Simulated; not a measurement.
Starting structure of a cell relaxation (symmetry kept):

```
CELL_PARAMETERS angstrom
3.94985 0.00000 0.00000
0.00000 3.94985 0.00000
0.00000 0.00000 9.28913
ATOMIC_POSITIONS crystal
Bi 0.00000 0.50000 0.13631
Bi 0.50000 0.00000 0.86369
Br 0.00000 0.50000 0.69016
Br 0.50000 0.00000 0.30984
O 0.00000 0.00000 0.00000
O 0.50000 0.50000 0.00000
```

Level of theory: DFT PBE, scalar-relativistic, plane waves, PAW.

Settings: cutoff 420 eV, Γ-centred mesh 8×8×4 on the computed 6-atom cell, Gaussian smearing of 0.02 eV; no spin polarisation.

What does it relax to?

The volume stays the same within 0.01 Å³/atom to 24.15 Å³/atom, and the energy changes by under 0.1 meV/atom. Final structure:
Space group P4/nmm:1 (No. 129). a = 3.950 Å, b = 3.950 Å, c = 9.289 Å, α = 90.00°, β = 90.00°, γ = 90.00°
| atom | site | symmetry | x | y | z |
| --- | --- | --- | --- | --- | --- |
| Bi | 2c | 4mm | 0.0000 | 0.5000 | 0.1363 |
| Br | 2c | 4mm | 0.0000 | 0.5000 | 0.6902 |
| O | 2a | -4m2 | 0.0000 | 0.0000 | 0.0000 |

Spin–orbit coupling is left out, which can shift energies with elements as heavy as these. The cell holds layers, and where no dispersion correction was added their binding is poorly described.

Cost: a run of the PBE cell relaxation behind this (6 atoms in its input) took 15 s of wall time on one thread of AMD EPYC 9R14 (Zen 4). Command: `dft run input.yaml --threads 1 --pin off --max-ram 2560MiB --backend cpu --events-out ev --progress --plain --runs-dir out`. The host was shared, so the time is rough. The program was a development build.
